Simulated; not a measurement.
Runs of the program on In. It takes space group Im-3m (No. 229, cubic). The conventional cell has a = 3.765 Å, b = 3.765 Å, c = 3.765 Å, α = 90.00°, β = 90.00°, γ = 90.00°. Around In (site symmetry m-3m) lie 8 In at 3.26 Å. This isn't the form of In at room conditions, which is tetragonal.

```csv
task,level,spin,cell,k mesh,cutoff (eV),points for each segment of the path,gap on the mesh (eV),pressure (GPa),relaxed volume (Å³/atom)
band structure,r2SCAN,off,as given,10 × 10 × 10,500,14,none,-0.2,-
relaxation of cell and atoms,RPBE,off,relaxed,10 × 10 × 10,420,-,none,0.0,29.15
band structure,RPBE,off,as given,10 × 10 × 10,420,14,none,(a),-
relaxation of cell and atoms,PBEsol,off,relaxed,10 × 10 × 10,420,-,none,0.0,25.76
relaxation of cell and atoms,BLYP,off,relaxed,10 × 10 × 10,420,-,none,0.0,31.40
band structure,revPBE,off,as given,10 × 10 × 10,420,14,none,2.7,-
band structure,BLYP,off,as given,10 × 10 × 10,420,14,none,5.6,-
band structure,LDA,"SOC, no magnetisation",as given,7 × 7 × 7,420,14,none,(b),-
```

Alike in all rows: potentials or basis built-in PAW; smearing fermi-dirac 0.05 eV.

Problem. Estimate the missing entries.

Solution. (a) 3.1; (b) -3.0.

Caveats: the PAW data sets come from PBE, with cores solved anew for the run's functional, which leaves a small shift of forces and pressure; spin-orbit coupling is left out, which moves the levels of the heavy elements (some runs); the plane-wave basis is chosen anew once the cell has moved, so the energies of steps on either side of that aren't comparable (some runs); the volume moved by over 15 % (some runs).

A k mesh can miss the band edges, and rows without SOC leave out spin-orbit coupling on In.

A gap of «none» marks a metal or a gap under the smearing width.

Runs at the PBE level aren't shown here.

Cost: 8 timed runs behind this took 1.2 to 4.2 s of wall time each (median 2.5 s), on 2 threads of Arm Neoverse V1. For example: RPBE band structure, 1.2 s; revPBE band structure, 1.2 s; r2SCAN band structure, 2.4 s; PBEsol cell relaxation, 2.6 s; BLYP cell relaxation, 3.4 s; LDA band structure with spin-orbit coupling, 4.2 s. The times give a sense of scale, and aren't a controlled comparison. The hosts were shared with other jobs. The program was a development build.
